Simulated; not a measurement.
# AlP films: biaxial stress and wafer bow

Plane-wave DFT, PBE, scalar-relativistic PAW potentials, cutoff 420 eV, no spin-orbit coupling; no spin polarisation. AlP in space group F-43m, strained equally along a and b of the conventional cell, with c and the atoms relaxed within the symmetry (a film with c along the normal). Stress is the in-plane mean, tension positive.

```tsv
strain (%)	stress (GPa)	E − E(0) (meV/atom)
-3.0	-4.20	16.0
-2.0	?	7.0
-1.0	-1.33	1.7
+0.0	-0.02	0.0
+1.0	1.22	1.6
+2.0	2.38	6.3
+3.0	3.48	13.9
```

Question: Fit the stress, get the biaxial modulus and predict the missing row.

Answer: A parabola through the given rows is σ = -0.02 + 1.279 ε -0.0380 ε² GPa (ε in %), so M = dσ/dε = 128 GPa at zero. It predicts -2.73 GPa at -2.0 %; the run gave -2.72 GPa. The miss is 0.01 GPa, so the fit holds. The negative square term means that the film is stiffer in compression than in tension. The energies check it: E/V = Mε² at small strain, and a cubic fit with V = 20.88 Å³/atom gives M = 127 GPa, in agreement.

Question: How much does a 20 nm film at -0.3 % strain bow a 300 mm Si(001) wafer 775 μm thick?

Answer: The fit, without its small constant, gives σ = -0.39 GPa. Stoney's formula, κ = 6σt_f/(M_s t_s²) with M_s = 180.5 GPa for Si(001) (literature), gives |κ| = 0.43×10⁻³ m⁻¹ and a bow κr²/2 = 4.9 μm at r = 150 mm, with the film side convex (compression pushes the centre up). This assumes a single-crystal or fully textured, unrelaxed film at 0 K.

Cost: about 1.7 core-minutes for the runs cited, on Intel Xeon Platinum 8559C (Emerald Rapids) (shared hosts).

AlP responds to in-plane strain almost linearly, with a modest but consistent asymmetry: at each strain magnitude, compression costs more energy and builds up more stress than tension. This is the usual anharmonicity of partly ionic, covalent tetrahedral bonds, in which short-range repulsion rises steeply as the atoms approach, while the restoring force weakens as they separate. The free c axis softens the response, because the film can expand or contract along its normal and take up part of the strain by bending bond angles rather than changing bond lengths.

At -0.3 % strain the asymmetry hardly matters, so the predicted bow rests essentially on the linear modulus and scales with the product of film stress and thickness. PBE tends to underbind such semiconductors slightly, so the modulus, and with it the bow at fixed strain, is probably somewhat low. The smooth curves support elastic behaviour along this strain path, but don't test stability against distortions that lower the symmetry.
